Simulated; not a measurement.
Crystal: BePd.

```xyz
2
Lattice="2.8130 0.0000 0.0000 0.0000 2.8130 0.0000 0.0000 0.0000 2.8130" Properties=species:S:1:pos:R:3 pbc="T T T"
Pd    1.4065    1.4065    1.4065
Be    0.0000    0.0000    0.0000
```

- Program: an electronic-structure code
- Task: relaxation of cell and atoms
- Functional: PBEsol
- Dispersion: D3(BJ)
- Potentials or basis: built-in PAW
- Cutoff: 420 eV (not typed: the program's choice for these potentials)
- k mesh: 9 × 9 × 9
- Occupations: fermi-dirac, width 0.05 eV
- Spin: no spin polarisation

At the start: volume 11.13 Å³/atom.

How do energy, volume and symmetry change on relaxing?

It ends after 5 steps and the volume is 10.57 Å³/atom (-5.1 %); space group Pm-3m (No. 221, to 0.05 Å).

Step by step:
| step | energy change (eV) | largest force (eV/Å) | volume (Å³) |
| --- | --- | --- | --- |
| 1 | 0.0000 | 0.0000 | 22.26 |
| 2 | -0.0344 | 0.0000 | 20.90 |
| 3 | -0.0359 | 0.0000 | 21.16 |
| 4 | -0.0360 | 0.0000 | 21.13 |
| 5 | -0.0356 | 0.0000 | 21.13 |

Final structure:
```yaml
crystal:
  lattice:
    - [2.76480, 0.00000, 0.00000]
    - [0.00000, 2.76480, 0.00000]
    - [0.00000, 0.00000, 2.76480]
  atoms:
    - { symbol: Pd, position: [0.50000, 0.50000, 0.50000] }
    - { symbol: Be, position: [0.00000, 0.00000, 0.00000] }
```

Caveat: the plane-wave basis is chosen anew once the cell has moved, so the energies of steps on either side of that aren't comparable; pairwise dispersion overbinds metals, which lowers pressure and volume; the PAW data sets come from PBE, with cores solved anew for the run's functional, which leaves a small shift of forces and pressure.

Time and hardware: the PBEsol+D3(BJ) cell relaxation behind this (2 atoms in its input) took 2.9 s on 2 threads of Intel Xeon Platinum 8259CL (Skylake/Cascade Lake), with a peak memory of 0.36 GiB. Command: `dft run input.yaml --threads 2 --pin off --max-ram 5632MiB --backend cpu --events-out ev --progress --plain --runs-dir out`. The host was shared with other jobs. The program was a development build.
